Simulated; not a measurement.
# Competing collinear orders in GdFeC2 (Amm2)

The geometry is a structure from the Materials Project, held fixed and not relaxed.

Functional, mesh and filling: PBEsol, 9×9×9 k mesh, Fermi–Dirac smearing of 0.05 eV. PAW means the program on its default frozen-core files; LAPW is all-electron LAPW. Site moments are integrated in spheres about the atoms, whose radii differ between the methods.

The first input and its command:

```yaml
crystal:
  lattice:
    - [3.69569261, 0.0, 0.0]
    - [0.0, 2.27622308, 2.99267128]
    - [0.0, -2.27622308, 2.99267128]
  atoms:
    - { symbol: Gd, position: [0.0, 0.9937042, 0.9937042], spin: 7.0 }
    - { symbol: Fe, position: [0.5, 0.39068256, 0.39068256], spin: 3.0 }
    - { symbol: C, position: [0.5, 0.546202, 0.85440875] }
    - { symbol: C, position: [0.5, 0.85440875, 0.546202] }
magnetization:
  spin_polarized: true
kpoints:
  mp_grid: { grid: [9, 9, 9] }
scf:
  occupations: { method: fermi_dirac, width: 0.05 }
hamiltonian:
  xc: pbesol
  pseudopotentials: { kind: paw }
output:
  forces: true
  stress: true
  eigenvalues: true
  populations: true
```

Command: `dft run input.yaml --threads 2 --pin off --max-ram 6144MiB --backend cpu --events-out ev --progress --plain --runs-dir out`

The input for «start Gd1↑ Fe2↓» by LAPW differs from it in these lines, output keys apart:

```diff
-    - { symbol: Fe, position: [0.5, 0.39068256, 0.39068256], spin: 3.0 }
+    - { symbol: Fe, position: [0.5, 0.39068256, 0.39068256], spin: -3.0 }
-  pseudopotentials: { kind: paw }
+  pseudopotentials: { kind: all_electron, lapw: { basis_error: 0.001 } }
```

Energies count from the run that starts all moments parallel. Patterns list the atoms that start with 0.5 μB or more.

```json
{"start": "Gd1↑, Fe2↑", "ΔF PAW (meV/atom)": "0.0", "ΔF LAPW (meV/atom)": "0.0", "largest moment, PAW (μB)": "6.87", "M, PAW (μB/cell)": "5.96", "order at the end, PAW": "changed", "P, PAW (GPa)": "-7.1"}
{"start": "Gd1↑, Fe2↓", "ΔF PAW (meV/atom)": "0.0", "ΔF LAPW (meV/atom)": "0.0", "largest moment, PAW (μB)": "6.87", "M, PAW (μB/cell)": "5.96", "order at the end, PAW": "kept", "P, PAW (GPa)": "-7.1"}
{"start": "no spin polarisation", "ΔF PAW (meV/atom)": "?", "ΔF LAPW (meV/atom)": "–", "largest moment, PAW (μB)": "0.00", "M, PAW (μB/cell)": "0.00", "order at the end, PAW": "–", "P, PAW (GPa)": "-12.0"}
```

Question: Fill in "ΔF PAW (meV/atom)" for the row "no spin polarisation".

Answer: +1841.1.

The lowest of these ends as follows. Site moments (μB): Gd1 6.87, Fe2 -0.96, C3 0.00, C4 0.00. Cell moment 5.96 μB. Orders of other supercells weren't tried and can lie lower.

The start Gd1↑, Fe2↑ ends so. Site moments (μB): Gd1 6.87, Fe2 -0.96, C3 0.00, C4 0.00. Cell moment 5.96 μB.

The PAW files were made with PBE; the program remakes their cores once for the run's functional and then keeps them frozen. Without U a semilocal functional puts the f levels too near the Fermi level, which can change moments and the order of magnetic states; site and cell moments are spin moments. Spin–orbit coupling is left out although heavy atoms are present. With open f shells a run can end in a state that isn't the lowest. The magnetic state is the one that this cell and start allow. It needn't be the compound's measured order, which may need a larger cell or be absent.

Run times: 5 timed runs behind this (inputs of 4 atoms) needed 12 s to 8.5 min of wall time each (median 49 s), on 2 threads of Arm Neoverse V2. The hosts were shared, and the program was a development build.
